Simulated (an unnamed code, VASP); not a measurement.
## ZrO2 in VASP and in the unnamed code

The input INCAR:

```
  PREC = Accurate
  ENCUT = 520
  EDIFF = 1E-7
  ISMEAR = -1
  SIGMA = 0.05
  LREAL = F
  LASPH = T
  NELM = 100
  ALGO = Normal
  ISIF = 2
  LWAVE = F
  LCHARG = F
  LMAXMIX = 4
  GGA = RE
```

The input KPOINTS:

```
regular mesh
0
Gamma
  4 4 4
```

The input POSCAR:

```
ZrO2
1.0
    5.2600000000      0.0000000000      0.0000000000
    0.0000000000      5.0680000000      0.0000000000
    0.0000000000      0.0000000000      5.0770000000
Zr O
4 8
Direct
    0.5300000000      0.7330000000      0.2500000000
    0.4700000000      0.2670000000      0.7500000000
    0.0300000000      0.2670000000      0.2500000000
    0.9700000000      0.7330000000      0.7500000000
    0.7290000000      0.4630000000      0.5000000000
    0.2710000000      0.5370000000      0.0000000000
    0.2290000000      0.5370000000      0.5000000000
    0.7710000000      0.4630000000      0.0000000000
    0.8610000000      0.9320000000      0.3940000000
    0.1390000000      0.0680000000      0.8940000000
    0.3610000000      0.0680000000      0.3940000000
    0.6390000000      0.9320000000      0.8940000000
```

File KPOINTS_OPT:

```
path GXSYGZURTZ,YT,UX,SR
15
line-mode
reciprocal
 0.0000000000  0.0000000000  0.0000000000  G
 0.0000000000  0.5000000000  0.0000000000  X

 0.0000000000  0.5000000000  0.0000000000  X
 0.0000000000  0.5000000000  0.5000000000  S

 0.0000000000  0.5000000000  0.5000000000  S
 0.0000000000  0.0000000000  0.5000000000  Y

 0.0000000000  0.0000000000  0.5000000000  Y
 0.0000000000  0.0000000000  0.0000000000  G

 0.0000000000  0.0000000000  0.0000000000  G
 0.5000000000  0.0000000000  0.0000000000  Z

 0.5000000000  0.0000000000  0.0000000000  Z
 0.5000000000  0.5000000000  0.0000000000  U

 0.5000000000  0.5000000000  0.0000000000  U
 0.5000000000  0.5000000000  0.5000000000  R

 0.5000000000  0.5000000000  0.5000000000  R
 0.5000000000  0.0000000000  0.5000000000  T

 0.5000000000  0.0000000000  0.5000000000  T
 0.5000000000  0.0000000000  0.0000000000  Z

 0.0000000000  0.0000000000  0.5000000000  Y
 0.5000000000  0.0000000000  0.5000000000  T

 0.5000000000  0.5000000000  0.0000000000  U
 0.0000000000  0.5000000000  0.0000000000  X

 0.0000000000  0.5000000000  0.5000000000  S
 0.5000000000  0.5000000000  0.5000000000  R
```

File input.yaml:

```yaml
crystal:
  lattice:
    - [5.26, 0.0, 0.0]
    - [0.0, 5.068, 0.0]
    - [0.0, 0.0, 5.077]
  atoms:
    - { symbol: Zr, position: [0.53, 0.733, 0.25] }
    - { symbol: Zr, position: [0.47, 0.267, 0.75] }
    - { symbol: Zr, position: [0.03, 0.267, 0.25] }
    - { symbol: Zr, position: [0.97, 0.733, 0.75] }
    - { symbol: O, position: [0.729, 0.463, 0.5] }
    - { symbol: O, position: [0.271, 0.537, 0.0] }
    - { symbol: O, position: [0.229, 0.537, 0.5] }
    - { symbol: O, position: [0.771, 0.463, 0.0] }
    - { symbol: O, position: [0.861, 0.932, 0.394] }
    - { symbol: O, position: [0.139, 0.068, 0.894] }
    - { symbol: O, position: [0.361, 0.068, 0.394] }
    - { symbol: O, position: [0.639, 0.932, 0.894] }
hamiltonian:
  xc: revpbe
  pseudopotentials: { kind: paw }
kpoints:
  mp_grid: { grid: [4, 4, 4] }
  band_path:
    path:
      - [[0.0, 0.0, 0.0], [0.0, 0.5, 0.0], [0.0, 0.5, 0.5], [0.0, 0.0, 0.5], [0.0, 0.0, 0.0], [0.5, 0.0, 0.0], [0.5, 0.5, 0.0], [0.5, 0.5, 0.5], [0.5, 0.0, 0.5], [0.5, 0.0, 0.0]]
      - [[0.0, 0.0, 0.5], [0.5, 0.0, 0.5]]
      - [[0.5, 0.5, 0.0], [0.0, 0.5, 0.0]]
      - [[0.0, 0.5, 0.5], [0.5, 0.5, 0.5]]
    npoints: 10
scf:
  occupations: { method: fermi_dirac, width: 0.05 }
  n_extra_bands: 30
output:
  forces: true
  stress: true
  eigenvalues: true
  fatbands: true
```

Measurements of this composition are mostly on another form, of space group No. 14.

Alike in both runs: task band structure; functional revPBE; k mesh 4 × 4 × 4; occupations fermi-dirac, width 0.05 eV; no spin polarisation.

```csv
,VASP,unnamed code
version,VASP 6.6.1,unnamed code
potentials or method,"VASP PAW PBE potentials, release 64 (Zr_sv, O)",unnamed-code PAW
plane-wave cutoff (eV),520,420
valence electrons in the cell,96,96
```

The unnamed code gave:

| Quantity | Value |
| --- | --- |
| gap on the k mesh at the Fermi level (eV) | 3.91 |
| least direct gap on the mesh (eV) | 4.04 |
| gap along the band path (eV) | 3.91 |
| pressure (GPa) | 9.5 |
| largest component of the traceless stress (GPa) | 0.81 |
| rms of the force components (eV/Å) | 0.124 |

**Question.** Estimate VASP's values.

**Answer.** gap on the k mesh at the Fermi level (eV): 3.90; least direct gap on the mesh (eV): 4.03; gap along the band path (eV): 3.90; pressure (GPa): 9.8; largest component of the traceless stress (GPa): 0.77; rms of the force components (eV/Å): 0.124.

Atom by atom the forces differ by 0.006 eV/Å (rms over components).

Caveats: the PAW data sets were made with another functional, which shifts forces and pressure a little (VASP); the pressure holds a Pulay correction of +0.6 GPa for the finite cutoff (unnamed code); the PAW data sets come from PBE, with cores solved anew for the run's functional, which leaves a small shift of forces and pressure (unnamed code). Expect the measured gap to be larger: semilocal functionals such as revPBE lack the derivative discontinuity.

Run times:

- unnamed code: 43 s of wall time on 4 threads of an Arm Neoverse V2, started by `dft run input.yaml --threads 4 --pin off --max-ram 11264MiB --backend cpu --events-out ev --progress --plain --runs-dir out`.

Each time is that of a single run on a host shared with other jobs, which can slow it. A run may also have computed things that aren't shown. The unnamed code was a development build.
